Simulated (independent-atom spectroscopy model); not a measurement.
**Ba₄LiB₃N₆: ion backscattering**

Material: Ba₄LiB₃N₆, density 4.468 g/cm³ (from a DFT-relaxed cell). Simulated ion backscattering from a thin film (Rutherford cross sections with L'Ecuyer screening, mean atomic weights, no energy loss or resonances); ideal resolution, and atoms about as light as the ion give no peak.

Conditions: 2.3 MeV ⁴He ions, scattering angle 165°.

```tsv
energy (keV)	assignment	relative intensity	kinematic factor	cross section (b/sr)
172	Li	0.033	0.0750	0.00416
498	B	0.45	0.2166	0.0190
724	N	2.0	0.3147	0.0421
2051	Ba	100.0	0.8917	3.15
```

Question: How do the shares of the listed intensity compare with the atomic fractions?

Answer: Ba: 97.6 % of the intensity, 28.6 % of the atoms; N: 2.0 % of the intensity, 42.9 % of the atoms; B: 0.4 % of the intensity, 21.4 % of the atoms; Li: 0.0 % of the intensity, 7.1 % of the atoms. The Rutherford cross section grows roughly as Z².
